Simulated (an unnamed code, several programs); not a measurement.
Y2Ti2S2O5 (I4/mmm) from a database structure, relaxed with r2SCAN in the unnamed code (plane waves, PAW): the symmetry is I4/mmm (No. 139, tetragonal); conventional cell a = 3.770 Å, c = 22.960 Å, 14.83 Å³ an atom. Y is surrounded by 4 O at 2.43 Å and 5 S at 2.81–2.97 Å; Ti is surrounded by 5 O at 1.80–1.94 Å and 1 S at 2.90 Å; S is surrounded by 5 Y at 2.81–2.97 Å and 1 Ti at 2.90 Å; O is surrounded by 2 Ti at 1.80 Å; O is surrounded by 2 Ti at 1.94 Å and 2 Y at 2.43 Å. The cell was then scaled with its shape and fractional coordinates held, which makes it stiffer than a relaxed compression. No spin polarisation and no zero-point or thermal motion.

| V (Å³/atom) | E (meV/atom) |
| --- | --- |
| 13.943 | 29.52 |
| 14.388 | 6.99 |
| 14.833 | 0.00 |
| 15.723 | 23.99 |

**Question.** Pass a cubic E = c₀ + c₁u + c₂u² + c₃u³, with u = V − 14.722 Å³, through these points.

**Answer.** c₀ = 0.41, c₁ = -7.517, c₂ = 35.139, c₃ = -4.0900 (meV and Å³).

**Question.** Where is the minimum, and what bulk modulus follows?

**Answer.** dE/du = 0 at u = +0.109, so V₀ = 14.83 Å³. B = V₀ d²E/dV² = 14.83 × (2c₂ + 6c₃u) = 14.83 × 67.603 = 1003 meV/Å³, and 1 meV/Å³ is 0.16022 GPa: 161 GPa. A third-order Birch-Murnaghan fit to all five points gives 14.83 Å³ and 159 GPa.

**Question.** Predict the energy and the pressure at the withheld volume, 15.278 Å³.

**Answer.** With u = +0.556: E ≈ 6.39 meV and P = −dE/dV ≈ -4.45 GPa. The run gives 6.30 meV and, from its stress, -4.43 GPa.

Time and hardware: 5 of the runs behind this (r2SCAN single point; inputs of 11 atoms) needed 25 to 27 s of wall time each (median 27 s), on 2 threads of Arm Neoverse V2. Launch command: `dft run input.yaml --threads 2 --pin off --max-ram 3686MiB --backend cpu --events-out ev --progress --plain --runs-dir out`. The hosts were shared, so the times are rough. The unnamed code was a development build.
